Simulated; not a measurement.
Crystal: MgO.

```xyz
2
Lattice="0.0000 2.0970 2.0970 2.0970 0.0000 2.0970 2.0970 2.0970 0.0000" Properties=species:S:1:pos:R:3 pbc="T T T"
Mg    0.0000    0.0000    0.0000
O     2.0970    2.0970    2.0970
```

The cell is a database's computed one.

Base run:

```yaml
Program: an electronic-structure code
Functional: PBE
Potentials_or_basis: all-electron LAPW, scalar-relativistic
Cutoff: 316 eV (chosen from the basis error)
Basis_error_allowed: 0.001 eV/atom
k_mesh: 11 × 11 × 11
Occupations: gaussian, width 0.016 eV
Spin: no spin polarisation
```

Its results: band gap on the k mesh 4.86 eV, direct; pressure 7.0 GPa.

The run is repeated on the same cell with these changes: functional from PBE to r2SCAN; occupations from gaussian, width 0.016 eV to fermi-dirac, width 0.05 eV. What comes out?

Band gap on the k mesh 5.76 eV, direct; pressure 1.2 GPa.

Wall time of the runs with 2 atoms in the input: PBE single point, 5.7 s; r2SCAN band structure, 9.1 s. They ran on one thread of Arm Neoverse V1. Each time covers all that its run computed. The hosts were shared, so the times are rough. The program was a development build.
